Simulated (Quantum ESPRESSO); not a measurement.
## LiO under changes of volume

One of the cells (8.175 Å³/atom); the others are scaled copies at fixed shape and fractional positions:

```
O Li
1.0
     2.53812    0.00000    0.00000
     0.00000    2.53812    0.00000
     0.00000    0.00000    2.53812
O Li
1 1
Direct
  0.00000 0.00000 0.00000
  0.50000 0.50000 0.50000
```

The cell comes from a database or a generator and needn't be the stable form of this composition.

| Item | Value |
| --- | --- |
| Program | Quantum ESPRESSO 7.5 |
| Functional | PBEsol |
| Potentials or basis | PseudoDojo 0.4.1 SR PBEsol standard |
| Cutoff | 1143 eV |
| Density cutoff | 4572 eV |
| k mesh | 10 × 10 × 10 |
| Occupations | fermi-dirac, width 0.05 eV |
| Spin | no spin polarisation |

| volume (Å³/atom) | energy over the lowest point (meV/atom) | pressure (GPa) |
| --- | --- | --- |
| 7.685 | 0.00 | -3.7 |
| 7.848 | ? | ? |
| 8.012 | 10.91 | -6.8 |
| 8.175 | 18.60 | -8.1 |
| 8.339 | 27.56 | -9.3 |
| 8.502 | 37.64 | -10.3 |
| 8.666 | 48.72 | -11.3 |

Problem. What does the run at 7.848 Å³/atom give?

Solution. Energy over the lowest point 4.66 meV/atom; pressure -5.3 GPa.

Worked out: A Birch-Murnaghan fit of order 3 (a polynomial in V^(-2/3)) to the other rows has no minimum within the range. It gives 4.63 meV/atom at 7.848 Å³/atom, against the run's 4.66, and -dE/dV = -5.4 GPa, against -5.3.

Energies are extrapolated to zero smearing.

Caveats: an odd number of electrons without spin polarisation forces a metal; a magnetic or distorted state may lie lower.

Time and hardware: 7 timed runs behind this (PBEsol single point; inputs of 2 atoms) needed 8.5 to 9 s of wall time each (median 8.7 s), on one thread of Arm Neoverse V1. Launch command: `OMP_NUM_THREADS=1 pw.x -in pw.in > pw.out`. The hosts were shared with other jobs.
